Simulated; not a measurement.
Level of theory: DFT, PBE, PAW with the program's default frozen-core files, scalar-relativistic.

Fixed geometries (conventional cell, sites, source; prototypes and MP cells may be hypothetical) and settings:

YbSe: Fm-3m, a = 5.85 Å, b = 5.85 Å, c = 5.85 Å, α = 90.00°, β = 90.00°, γ = 90.00°; Yb 4a (0.000 0.000 0.000), Se 4b (0.500 0.000 0.000); rocksalt type, relaxed by us; 13×13×13 k mesh, smearing 0.08 eV, no spin
YbS: Fm-3m, a = 5.68 Å, b = 5.68 Å, c = 5.68 Å, α = 90.00°, β = 90.00°, γ = 90.00°; Yb 4b (0.500 0.000 0.000), S 4a (0.000 0.000 0.000); COD 1538573, reported; 11×11×11 k mesh, smearing 0.03 eV, no spin
YbAs: Fm-3m, a = 5.70 Å, b = 5.70 Å, c = 5.70 Å, α = 90.00°, β = 90.00°, γ = 90.00°; Yb 4a (0.000 0.000 0.000), As 4b (0.500 0.000 0.000); COD 9008770, reported; 10×10×10 k mesh, smearing 0.05 eV, no spin
YbN: Fm-3m, a = 4.79 Å, b = 4.79 Å, c = 4.79 Å, α = 90.00°, β = 90.00°, γ = 90.00°; Yb 4a (0.000 0.000 0.000), N 4b (0.500 0.000 0.000); COD 9008771, reported; 12×12×12 k mesh, smearing 0.05 eV, no spin
YbO: Fm-3m, a = 4.86 Å, b = 4.86 Å, c = 4.86 Å, α = 90.00°, β = 90.00°, γ = 90.00°; Yb 4a (0.000 0.000 0.000), O 4b (0.500 0.000 0.000); COD 9008772, reported; 13×13×13 k mesh, smearing 0.05 eV, no spin

Semilocal functionals without a Hubbard term describe localised f shells poorly; where the shell is localised, the real material differs.

Semilocal functionals give too small gaps and can close them; gaps under 0.4 eV may also close off the mesh.

Spin–orbit coupling is left out, though it moves levels of the heavy atoms by tenths of an eV or more.

The table gives the Bader charge on Yb.

```csv
compound,charge,gap
YbSe (Fm-3m),+1.44 e,none
YbS (Fm-3m),+1.49 e,none
YbAs (Fm-3m),+1.44 e,none
YbN (Fm-3m),?,none
YbO (Fm-3m),+1.48 e,none
```

What belongs in the row "YbN (Fm-3m)", column "charge"?

+1.67 e.

Run times: 5 timed runs behind this (inputs of 2 atoms) needed 11 to 25 s of wall time each (median 14 s), on one thread of Intel Xeon Platinum 8259CL (Skylake/Cascade Lake), where recorded. Launch command of the longest: `dft run input.yaml --threads 1 --pin off --max-ram 2048MiB --backend cpu --events-out ev --progress --plain --runs-dir out`. Some hosts were shared with other jobs. The program was a development build.
